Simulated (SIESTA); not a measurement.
## Ti2O under changes of volume

One of the cells (11.828 Å³/atom); the others are scaled copies at fixed shape and fractional positions:

```
Ti O
1.0
     2.93873    0.00000    0.00000
    -1.46937    2.54502    0.00000
     0.00000    0.00000    4.74421
Ti O
2 1
Cartesian
  0.0000 1.6967 3.4218
  1.4694 0.8483 1.3224
  0.0000 0.0000 0.0000
```

```yaml
Program: SIESTA 5.4.2
Functional: PBE
Potentials_or_basis: PseudoDojo 0.4 standard (PBE files)
Basis: DZP (energy shift 0.002 Ry)
Grid_cutoff: 800 Ry
Energy_shift: 0.002 Ry
k_mesh: 10 × 10 × 6
Occupations: fermi-dirac, width 0.05 eV
Spin: no spin polarisation
```

```tsv
volume (Å³/atom)	energy over the lowest point (meV/atom)	pressure (GPa)	largest force (eV/Å)
10.900	122.56	30.3	0.996
11.132	83.33	24.0	1.011
11.364	52.68	18.5	1.012
11.828	?	?	?
12.059	3.97	4.6	0.988
12.291	0.00	0.9	0.970
```

Question: What does the run at 11.828 Å³/atom give?

Answer: Energy over the lowest point 13.61 meV/atom; pressure 8.8 GPa; largest force 0.990 eV/Å.

Worked out: A Birch-Murnaghan fit of order 3 (a polynomial in V^(-2/3)) to the other rows has its minimum at 12.35 Å³/atom, just outside them, with B0 = V·E''(V) = 187 GPa and B' = 4.1 at fixed shape and positions, which overstates the stiffness. It gives 13.65 meV/atom at 11.828 Å³/atom, against the run's 13.61, and -dE/dV = 8.8 GPa, against 8.8.

Energies are extrapolated to zero smearing.

Caveats: semicore shells carry a single zeta, which can move pressures by several GPa and volumes by a few percent; the basis of atomic orbitals isn't converged, which shifts pressures, moduli and gaps; forces of over 1 eV/Å show positions far from the minimum, so gaps and moduli don't describe the material at rest (some runs).

Cost: 6 timed runs behind this (PBE single point; inputs of 3 atoms) took 1.9 to 2.1 min of wall time each (median 2 min), on one thread of Arm Neoverse V2. Launch command of the longest: `siesta < Ti2O.fdf > Ti2O.out 2>&1`. The hosts were shared with other jobs, which can slow a run.
